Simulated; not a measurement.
## Calculated gradients and hyperfine constants around a point defect for CaO with Ni replacing Ca

Defect: Ni replacing Ca, neutral cell, 54 atoms; a supercell of CaO (rock salt type, Fm-3m) built from a Materials Project structure (computed, not necessarily an observed phase), with the ions relaxed around the defect (PBE).

```cif
data_Ca26NiO27
_symmetry_space_group_name_H-M 'Fm-3m'
_symmetry_Int_Tables_number 225
_cell_length_a 14.4213
_cell_length_b 14.4213
_cell_length_c 14.4213
_cell_angle_alpha 90.000
_cell_angle_beta 90.000
_cell_angle_gamma 90.000
loop_
_atom_site_label
_atom_site_type_symbol
_atom_site_symmetry_multiplicity
_atom_site_Wyckoff_symbol
_atom_site_fract_x
_atom_site_fract_y
_atom_site_fract_z
Ni Ni 4 a 0.0000 0.0000 0.0000
Ca2 Ca 48 h 0.1648 0.1648 0.0000
Ca5 Ca 32 f 0.3333 0.1667 0.1667
Ca15 Ca 24 e 0.5000 0.5000 0.3334
O28 O 32 f 0.1665 0.1665 0.1665
O30 O 24 e 0.5000 0.5000 0.1613
O32 O 48 i 0.5000 0.3338 0.3338
O41 O 4 b 0.5000 0.5000 0.5000
```

One atom of each set is listed; the run and its k-mesh use a cell of 54 atoms with edges of 10.20, 10.20, 10.20 Å.

The numbers come from a DFT calculation (PBE, plane waves and PAW, scalar-relativistic, collinear spin, 420 eV cutoff, Γ-centred 2×2×2 k-points, Fermi–Dirac smearing 0.01 eV). Start moments as typed (μB): 2 on each Ni, none on the rest.

C_Q = eQV_zz/h, which is 24.18 MHz for Q = 1 b and V_zz = 10²¹ V/m²; η = (V_xx − V_yy)/V_zz.

Moments used: Q(61Ni) = 162.0 mb; Q(17O) = -25.58 mb; Q(43Ca) = -40.80 mb.

A_iso = (2μ₀/3) g_e μB g_N μN ρ_s(0)/(2S h), the Fermi-contact part, from the all-electron spin density at the nucleus; none is given for heavy atoms that carry spin.

**Question.** List the sites by distance from the defect with their parameters.

**Answer.** The cell carries 2 unpaired electrons (S = 1).

| site | atoms alike | distance (Å) | V_zz (10²¹ V/m²) | η | C_Q (MHz) | m (μB) | A_iso (MHz) |
| --- | --- | --- | --- | --- | --- | --- | --- |
| Ni | 1 | 0.00 | 0.00 | – | 0 | 1.54 | 62.7 (61Ni) |
| O30 | 6 | 2.33 | 5.28 | 0.00 | -3.27 | 0.07 | -11.8 (17O) |
| Ca2 | 12 | 3.36 | 0.58 | 0.53 | -0.572 | 0.00 | 0.3 (43Ca) |
| O28 | 8 | 4.16 | -0.073 | 0.00 | 0.045 | 0.00 | 0.0 (17O) |
| Ca15 | 6 | 4.81 | 1.43 | 0.00 | -1.41 | 0.00 | -1.3 (43Ca) |
| O32 | 12 | 5.38 | 0.31 | 0.44 | -0.193 | 0.00 | 0.0 (17O) |
| Ca5 | 8 | 5.89 | -0.005 | 0.00 | 0.005 | 0.00 | 0.0 (43Ca) |
| O41 | 1 | 7.21 | 0.00 | – | 0 | 0.00 | -0.7 (17O) |

In the pure host every site is cubic and has no gradient, so all of these come from the defect and its images; values under about 0.05 can also be noise of the relaxation.

The impurity has 6 O at 2.33 Å.

The defect repeats with the cell of 54 atoms, so it feels its images. O32, Ca5 and O41 lie about as near to a second image as to the first, so V_zz and η there (zeros too) aren't those beside a lone defect. The relaxation keeps the site symmetry m-3m of the start, so the impurity can't leave its site; a start off the site could end lower. Semilocal functionals spread defect spins too far and underestimate core polarisation. Measured constants also hold orbital terms, which on transition-metal ions can be as large as the contact part and opposite in sign.

The run behind this (54 atoms in its input) needed 3 min (wall time) on 4 threads of AMD EPYC 7R43 (Zen 3). The command was `dft run input.yaml --threads 4 --pin off --max-ram 8192MiB --backend cpu --events-out ev --progress --plain --runs-dir out`. The machine was shared with other jobs. The program was a development build.
